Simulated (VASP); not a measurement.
A run of VASP 6.6.1 is set up as follows.

File run.py:

```python
from ase.calculators.vasp import Vasp
from ase.eos import EquationOfState
from ase.io import Trajectory
from ase.io import read
from ase.units import GPa

atoms = read('CsBr.xyz')
calc = Vasp(
    directory='calc',
    xc='revpbe',
    pp='PBE',
    setups='recommended',
    prec='Accurate',
    encut=520,
    ediff=1e-06,
    ismear=0,
    sigma=0.05,
    lreal=False,
    lasph=True,
    nelm=60,
    algo='Normal',
    isif=2,
    lwave=False,
    lcharg=False,
    ivdw=12,
    kpts=[6, 6, 6],
    gamma=True,
)
atoms.calc = calc
cell = atoms.cell.copy()
volumes, energies = [], []
traj = Trajectory('eos.traj', 'w')
for x in [0.94, 0.96, 0.98, 1.0, 1.02, 1.04, 1.06]:
    atoms.set_cell(cell * x ** (1 / 3), scale_atoms=True)
    volumes.append(atoms.get_volume())
    energies.append(atoms.get_potential_energy())
    traj.write(atoms)
    print(f'{x:5.2f} {volumes[-1]:12.5f} {energies[-1]:14.6f}')

v0, e0, B = EquationOfState(volumes, energies, eos='murnaghan').fit()
print(f'V0 = {v0:.4f} A^3, E0 = {e0:.6f} eV, B = {B / GPa:.2f} GPa')
```

Contents of CsBr.xyz:

```xyz
2
Lattice="0.0000000000 3.6610350593 3.6610350593 3.6610350593 0.0000000000 3.6610350593 3.6610350593 3.6610350593 0.0000000000" Properties=species:S:1:pos:R:3 pbc="T T T"
Cs     0.0000000000      0.0000000000      0.0000000000
Br     3.6610350593      3.6610350593      3.6610350593
```

Potentials or basis: VASP PAW PBE potentials, release 64 (Cs_sv, Br).

The run is started by

```bash
$ python run.py
```

What does it give for the equilibrium volume?

50.09 Å³/atom.

Predict the bulk modulus.

9.9 GPa.

Predict the pressure derivative of the bulk modulus.

5.1.

Energy against volume, from the lowest point:
```tsv
volume (Å³/atom)	energy (meV/atom)
46.125	11.48
47.107	6.23
48.088	2.69
49.070	0.67
50.051	0.00
51.032	0.53
52.014	2.11
```

Caveat: the PAW data sets were made with another functional, which shifts forces and pressure a little. Spin-orbit coupling is left out, which matters for the levels of Cs.

The revPBE+D3(BJ) equation of state behind this (2 atoms in its input) needed 87 s on one MPI rank of AMD EPYC 9R45 (Zen 5). The host was shared with other jobs, which can slow a run.
